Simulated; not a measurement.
Crystal: NiTe2 (Melonite).

```
CELL_PARAMETERS angstrom
3.86100 0.00000 0.00000
-1.93050 3.34372 0.00000
0.00000 0.00000 5.29700
ATOMIC_POSITIONS crystal
Te 0.66667 0.33333 0.75000
Te 0.33333 0.66667 0.25000
Ni 0.00000 0.00000 0.00000
```

Base run:

| Property | Result |
| --- | --- |
| Program | unnamed code |
| Functional | r2SCAN |
| Potentials or basis | all-electron LAPW, scalar-relativistic |
| Cutoff | 270 eV |
| Density cutoff | 1080 eV |
| Basis error allowed | 0.002 eV/atom |
| k mesh | 8 × 8 × 5 |
| Occupations | fermi-dirac, width 0.05 eV |
| Spin | collinear spin, ferromagnetic start |
| Starting moments | [0.0, 0.0, 1.0] μB |

Its results: pressure 0.1 GPa; net moment 0.25 μB per cell; largest force 0.217 eV/Å.

Q: The run is repeated on the same cell with these changes: functional from r2SCAN to LDA. What comes out?

A: Pressure -5.3 GPa; net moment 0.00 μB per cell; largest force 0.374 eV/Å.

Not every run made on this cell is shown here.

Wall time of the runs with 3 atoms in the input: LDA band structure, 21 s; r2SCAN band structure, 29 s. They ran on 4 threads of Arm Neoverse V2. The times give a sense of scale, and aren't a controlled comparison. The hosts were shared, so the times are rough. The program was a development build.
